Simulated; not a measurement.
## NaCl (Fm-3m)

All numbers below come from DFT PBEsol, scalar-relativistic, plane waves, PAW.

Plane waves to 420 eV, a k mesh through Γ of 8×8×8 on the computed 2-atom cell and Gaussian smearing (0.02 eV); no spin polarisation.

The structure is relaxed at this level of theory with its symmetry kept.

```cif
data_structure
_symmetry_space_group_name_H-M 'Fm-3m'
_symmetry_Int_Tables_number 225
_cell_length_a 5.6019
_cell_length_b 5.6019
_cell_length_c 5.6019
_cell_angle_alpha 90.000
_cell_angle_beta 90.000
_cell_angle_gamma 90.000
_cell_volume 175.80
loop_
_atom_site_label
_atom_site_type_symbol
_atom_site_symmetry_multiplicity
_atom_site_Wyckoff_symbol
_atom_site_fract_x
_atom_site_fract_y
_atom_site_fract_z
_atom_site_occupancy
Na1 Na 4 a 0.00000 0.00000 0.00000 1
Cl1 Cl 4 b 0.50000 0.00000 0.00000 1
```

```json
{"Space group": "Fm-3m (No. 225)", "Volume per atom": "148.3 bohr³", "Formation energy from the elements' standard states (uncorrected)": "-1.853 eV/atom", "Kohn–Sham band gap": "5.01 eV, direct at Γ", "Löwdin character of the top 1 eV of the valence band": "Cl 3p 99 %", "Löwdin character of the lowest 1 eV of the conduction band": "Na 3s 71 %, Cl 3s 20 %", "Electron masses at the edge by Cartesian direction of the standard setting (m_e; degenerate bands sorted by energy; no spin-orbit coupling)": "x: 0.39; y: 0.39; z: 0.39", "Hole masses at the edge by Cartesian direction of the standard setting (m_e; degenerate bands sorted by energy; no spin-orbit coupling)": "x: 2.7, 2.7, 0.60; y: 2.7, 2.7, 0.60; z: 2.7, 2.7, 0.60", "Bulk modulus": "25.9 GPa", "Its pressure derivative": "4.7", "Bader charges (e)": "Na (1 in the cell) 0.87, Cl (1 in the cell) -0.87"}
```

Time and hardware: 10 of the runs behind this took 0.98 to 9.7 s of wall time each (median 1.5 s), on 1 to 4 threads of Arm Neoverse N1 or Arm Neoverse V2 (where recorded). Of these: PBEsol single point (5 runs), 1.1 to 9.7 s each on one thread; PBEsol cell relaxation, 7 s on one thread. Launch command of the longest: `dft run input.yaml --threads 1 --pin off --max-ram 2560MiB --backend cpu --events-out ev --progress --plain --runs-dir out`. Each time covers all that its run computed. Some hosts were shared, and the program was a development build.
